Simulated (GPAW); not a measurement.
**InP: equation of state with RPBE**

The system is InP.

```
CELL_PARAMETERS angstrom
0.00000 2.93050 2.93050
2.93050 0.00000 2.93050
2.93050 2.93050 0.00000
ATOMIC_POSITIONS crystal
In 0.00000 0.00000 0.00000
P 0.25000 0.25000 0.25000
```

* Program: GPAW 26.7.0
* Task: equation of state
* Functional: RPBE
* Potentials or basis: the program's PAW data sets (release 1.2.1) made for this functional
* Cutoff: 600 eV
* Basis: pw
* k mesh: 6 × 6 × 6
* Occupations: fermi-dirac, width 0.05 eV
* Spin: no spin polarisation
* Maxiter: 150
* Eos scales: [0.94, 0.96, 0.98, 1.0, 1.02, 1.04, 1.06]

```
Equilibrium volume : 27.13 Å³/atom (rough: see the caveat)
Bulk modulus       : 56 GPa (rough)
```

Energy against volume, from the lowest point:
| volume (Å³/atom) | energy (meV/atom) |
| --- | --- |
| 23.657 | 98.19 |
| 24.160 | 68.61 |
| 24.663 | 45.06 |
| 25.167 | 26.94 |
| 25.670 | 13.72 |
| 26.173 | 4.89 |
| 26.677 | 0.00 |

Run time: 62 s on 1 thread of Arm Neoverse V2 (shared host), peak memory 0.21 GiB.

Caveat: the minimum lies near or beyond the end of the volumes run.
